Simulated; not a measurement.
Runs of the program on Fe. The typed cell holds 2 atoms: a = 2.415 Å, b = 2.647 Å, c = 4.273 Å, α = 89.96°, β = 89.90°, γ = 63.01°. This isn't the form of Fe at room conditions, which is bcc.

```tsv
level	gap on the mesh (eV)	pressure (GPa)	moment (μB)	relaxed volume (Å³/atom)
PBEsol+D3(BJ)	none	0.0	(c)	10.58
PBEsol+D3(BJ)-ATM	none	0.0	4.14	(b)
PBEsol	none	0.0	4.21	10.84
PBEsol+D4	none	0.0	(a)	10.69
```

Alike in all rows: task relaxation of cell and atoms; potentials or basis built-in PAW; spin collinear, ferromagnetic start; cell relaxed; k mesh 12 × 11 × 6; cutoff (eV) 420; smearing fermi-dirac 0.05 eV.

Problem. Fill in the values left out.

Solution. (a) 4.16; (b) 10.63; (c) 4.12.

Caveats: the plane-wave basis is chosen anew once the cell has moved, so the energies of steps on either side of that aren't comparable; the PAW data sets come from PBE, with cores solved anew for the run's functional, which leaves a small shift of forces and pressure; pairwise dispersion overbinds metals, which lowers pressure and volume (some runs).

A gap of «none» marks a metal or a gap under the smearing width.

Run times: 4 timed runs behind this (inputs of 2 atoms) took 5.7 to 7 min of wall time each, on 2 threads of Intel Xeon at 2.5 GHz (Skylake/Cascade Lake). Of these: PBEsol+D4 cell relaxation, 5.7 min; PBEsol cell relaxation, 7 min. The times give a sense of scale, and aren't a controlled comparison. The hosts were shared with other jobs. The program was a development build.
